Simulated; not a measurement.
Na-23 NMR of the central transition in Na2BeF4

Cell: a Materials Project structure (computed, not necessarily an observed phase).

Space group P2_1/c (No. 14); a = 5.5045, b = 7.9140, c = 8.7309 Å, β = 118.39°.

| site | Wyckoff | site symmetry | x | y | z |
| --- | --- | --- | --- | --- | --- |
| Na1 | 4e | 1 | 0.5858 | 0.3429 | 0.3726 |
| Na5 | 4e | 1 | 0.8532 | 0.4863 | 0.1332 |
| Be | 4e | 1 | 0.2456 | 0.3046 | 0.5374 |
| F13 | 4e | 1 | 0.5134 | 0.8184 | 0.4324 |
| F17 | 4e | 1 | 0.7880 | 0.9356 | 0.1032 |
| F21 | 4e | 1 | 0.6737 | 0.8943 | 0.7891 |
| F25 | 4e | 1 | 0.0193 | 0.6949 | 0.0222 |

One atom of each set is listed.

The numbers come from a DFT calculation (PBE, plane waves and PAW, scalar-relativistic, 420 eV cutoff, Γ-centred 5×3×3 k-points, Fermi–Dirac smearing 0.02 eV).

Na-23 has I = 3/2 and Q = 104.0 mb (Pyykkö 2018); at 7.05 T its Larmor frequency is ν₀ = 79.4 MHz. Only the quadrupole interaction is simulated: positions count from each site's isotropic chemical shift, and J coupling is left out, as are shift anisotropy and dipolar coupling, which fast spinning averages.

Q: What does the Na-23 spectrum (fast magic-angle spinning) show for each site?

A: 

| site | first shell | C_Q (MHz) | η | P_Q (MHz) | δ_QIS (ppm) | breadth (kHz) |
| --- | --- | --- | --- | --- | --- | --- |
| Na1 | 7 F at 2.25–2.50 Å | 1.52 | 0.58 | 1.60 | -10.1 | 1.87 |
| Na5 | 6 F at 2.24–2.42 Å | -1.28 | 0.89 | 1.44 | -8.20 | 1.46 |

δ_QIS = −(ν_Q²/30ν₀²)[I(I+1) − 3/4](1 + η²/3) × 10⁶ ppm with ν_Q = 3|C_Q|/[2I(2I−1)]; it falls as 1/B₀² in ppm, and the breadth as 1/B₀ in kHz.

The run took 28 s of wall time (28 s of CPU time) and 0.88 GiB at its peak, on 1 thread of Intel Xeon 6975P-C (Granite Rapids) (x86_64; 32 cores open to the job, memory cap 2.5 GiB, no GPU), a shared host with a load of 0.4 a core.
